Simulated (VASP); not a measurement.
## MgTe: band structure with r2SCAN-EpsX

Crystal: MgTe.

```xyz
4
Lattice="4.5200 0.0000 0.0000 -2.2600 3.9144 0.0000 0.0000 0.0000 7.3300" Properties=species:S:1:pos:R:3 pbc="T T T"
Te    2.2600    1.3048    6.4870
Te    0.0000    2.6096    2.8220
Mg    2.2600    1.3048    3.6650
Mg    0.0000    2.6096    0.0000
```

- Program: VASP 6.6.1
- Task: band structure
- Functional: r2SCAN-EpsX
- Potentials or basis: VASP PAW PBE potentials, release 64 (Te, Mg)
- Cutoff: 520 eV
- k mesh: 4 × 4 × 2
- Occupations: fermi-dirac, width 0.05 eV
- Spin: no spin polarisation
- Grid for exact exchange (PRECFOCK): Fast
- Exchange at q = 0: truncated
- Share of exact exchange: 0.1802
- Further INCAR settings: ALGO = Normal; EDIFF = 1e-06; NBANDS = 16

| Property | Result |
| --- | --- |
| Pressure | 1.2 GPa |
| Largest force | 0.237 eV/Å |
| Band gap on the k mesh | 4.09 eV, direct |
| Band gap along the path | 4.09 eV, direct |

Forces on the atoms (eV/Å):
```
Te   0.000  0.000 -0.237
Te   0.000  0.000 -0.237
Mg   0.000  0.000  0.237
Mg   0.000  0.000  0.237
```

Stress tensor (GPa, compression positive):
```
1.72 0.00 0.00
0.00 1.72 0.00
0.00 0.00 0.21
```

Levels at the corners of the path, in eV from the valence-band top:
| point | band 5 | band 6 | band 7 | band 8 | band 9 | band 10 | band 11 | band 12 |
| --- | --- | --- | --- | --- | --- | --- | --- | --- |
| Γ | -0.71 | -0.16 | -0.16 | 0.00 | 4.09 | 4.41 | 6.74 | 6.74 |
| M | -2.25 | -1.55 | -1.14 | -0.66 | 4.40 | 5.28 | 5.69 | 7.01 |
| M | -2.25 | -1.55 | -1.14 | -0.66 | 4.40 | 5.28 | 5.69 | 7.01 |
| K | -2.83 | -1.72 | -1.63 | -1.63 | 4.74 | 7.51 | 7.51 | 7.51 |
| K | -2.83 | -1.72 | -1.63 | -1.63 | 4.74 | 7.51 | 7.51 | 7.51 |
| Γ | -0.71 | -0.16 | -0.16 | 0.00 | 4.09 | 4.41 | 6.74 | 6.74 |
| Γ | -0.71 | -0.16 | -0.16 | 0.00 | 4.09 | 4.41 | 6.74 | 6.74 |
| A | -0.45 | -0.45 | -0.45 | -0.45 | 5.00 | 5.00 | 6.99 | 6.99 |
| A | -0.45 | -0.45 | -0.45 | -0.45 | 5.00 | 5.00 | 6.99 | 6.99 |
| L | -1.15 | -1.15 | -1.05 | -1.05 | 4.56 | 4.56 | 5.63 | 5.63 |
| L | -1.15 | -1.15 | -1.05 | -1.05 | 4.56 | 4.56 | 5.63 | 5.63 |
| H | -2.35 | -2.35 | -0.75 | -0.75 | 5.36 | 5.36 | 6.50 | 6.50 |
| H | -2.35 | -2.35 | -0.75 | -0.75 | 5.36 | 5.36 | 6.50 | 6.50 |
| A | -0.45 | -0.45 | -0.45 | -0.45 | 5.00 | 5.00 | 6.99 | 6.99 |
| L | -1.15 | -1.15 | -1.05 | -1.05 | 4.56 | 4.56 | 5.63 | 5.63 |
| M | -2.25 | -1.55 | -1.14 | -0.66 | 4.40 | 5.28 | 5.69 | 7.01 |
| K | -2.83 | -1.72 | -1.63 | -1.63 | 4.74 | 7.51 | 7.51 | 7.51 |
| H | -2.35 | -2.35 | -0.75 | -0.75 | 5.36 | 5.36 | 6.50 | 6.50 |

Run time: 21 min on 1 thread of Intel(R) Xeon(R) 6975P-C (Granite Rapids) (shared host), peak memory 0.47 GiB.

Caveat: the k mesh is coarse (spacing up to 0.43 Å⁻¹), so the values aren't converged, least of all with exact exchange; the PAW data sets were made with another functional, which shifts forces and pressure a little; spin-orbit coupling is left out, which moves the levels of the heavy elements.
